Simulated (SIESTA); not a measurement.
**HRh in SIESTA: convergence with basis size**

Crystal: HRh.

```xyz
2
Lattice="0.0000 2.0125 2.0125 2.0125 0.0000 2.0125 2.0125 2.0125 0.0000" Properties=species:S:1:pos:R:3 pbc="T T T"
Rh   -0.0769   -0.0207   -0.0289
H     2.0463    1.9910    2.0233
```

The cell comes from a database or a generator and needn't be the stable form of this composition.

The cell isn't the ideal one: atoms moved at random, drawn with an rms of 0.05 Å.

```yaml
Program: SIESTA 5.4.2
Task: single point
Functional: PBE
Potentials_or_basis: PseudoDojo 0.4 standard (PBE files)
Basis: SZ (energy shift 0.002 Ry)
Grid_cutoff: 800 Ry
Energy_shift: 0.002 Ry
k_mesh: 8 × 8 × 8
Occupations: fermi-dirac, width 0.05 eV
Spin: no spin polarisation
```

These are the settings of the first run; the series varies basis size, with any setting tied to it.

Hardware: 1 thread of Arm Neoverse V1, with other jobs on the host.

**Question.** The values tried are SZ, SZP, DZ, DZP, DZDP, TZP, TZDP, TZTP, loosest first. From which on does the largest force stay within 0.005 eV/Å of the tightest run that finished?

**Answer.** From TZP on.

| basis size | energy less the tightest run, at zero smearing (meV/atom) | pressure (GPa) | largest force (eV/Å) | SCF cycles | CPU time (s) | peak memory (GiB) |
| --- | --- | --- | --- | --- | --- | --- |
| SZ | 874.88 | 24.85 | 0.096 | 7 | 10 | 0.18 |
| SZP | 127.35 | 9.79 | 0.077 | 7 | 29 | 0.22 |
| DZ | 209.71 | 1.71 | 0.109 | 7 | 15 | 0.19 |
| DZP | 42.28 | 5.20 | 0.074 | 7 | 37 | 0.23 |
| DZDP | 21.19 | 5.57 | 0.083 | 8 | 61 | 0.26 |
| TZP | 18.96 | 5.00 | 0.072 | 8 | 53 | 0.25 |
| TZDP | 10.16 | 5.59 | 0.072 | 8 | 80 | 0.28 |
| TZTP | 0.00 | 5.48 | 0.068 | 8 | 120 | 0.31 |

Not settled before the last step: the energy (to 1 meV/atom), the pressure (to 0.1 GPa). The tightest run that finished is the yardstick and may itself not be fully converged.

Caveat, for the tightest run too: semicore shells carry a single zeta, which can move pressures by several GPa and volumes by a few percent; the basis of atomic orbitals isn't converged, which shifts pressures, moduli and gaps.
